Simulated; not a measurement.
A 5-atom cell of MgO₂H₂ (P-3m1) from a materials database, relaxed with r2SCAN+rVV10, was run under altered settings. All numbers are computed, without spin polarisation but where a row says otherwise.

```
CELL_PARAMETERS angstrom
2.71122 -1.56685 0.12016
2.71122 1.56685 0.12016
-0.20432 0.00000 4.60800
ATOMIC_POSITIONS crystal
Mg 0.93852 0.06148 0.00000
H 0.27185 0.39481 0.56674
H 0.60519 0.72815 0.43326
O 0.27185 0.39480 0.77512
O 0.60520 0.72815 0.22488
```

The base run's other keys:
```yaml
kpoints:
  mp_grid: { grid: [6, 6, 4] }
hamiltonian:
  xc: hse06
scf:
  occupations: { method: fixed }
  n_extra_bands: 5
```

It takes 12 iterations with 759 plane waves at 420 eV and 47 k points, and leaves a mean stress of +1.01 GPa. The gap over this mesh is 6.452 eV. It ran on 4 threads of Arm Neoverse V2, with other jobs on the host.

Outcomes, with energy and stress as changes against the base:

| setting | outcome | ΔF (meV/atom) | Δ mean stress (GPa) | gap on the mesh (eV) | iterations | wall time |
| --- | --- | --- | --- | --- | --- | --- |
| PBE hybrid, exx coeff 0.2, omega 0.1 1/Å | converged | – | +0.8 | 6.363 | 11 | 12 s |
| scf.mixing.preconditioner: resta | converged | 0.0 | 0.0 | 6.452 | 13 | 13 s |

A dash marks a value that wasn't obtained or can't be compared. Stress is positive in compression. The base took 12 s.

- PBE hybrid, exx coeff 0.2, omega 0.1 1/Å. That is 20 % exact exchange, screened with ω = 0.1 1/Å, against HSE06's 25 % screened at 0.208 1/Å. The mean stress moves by +0.8 GPa and the gap on the mesh by -0.089 eV (to 6.363). Totals of different functionals aren't comparable. The program warns that on this mesh the truncation of the exchange isn't bounded, so part of the change can be an error of the mesh.

Within 1 meV an atom, 0.1 GPa and 0.005 eV of the base stay: scf.mixing.preconditioner: resta.

The program warns that its thresholds are loose for a hybrid's stress.

The meshes of the hybrids are coarse, so their gaps aren't converged to the digits shown.
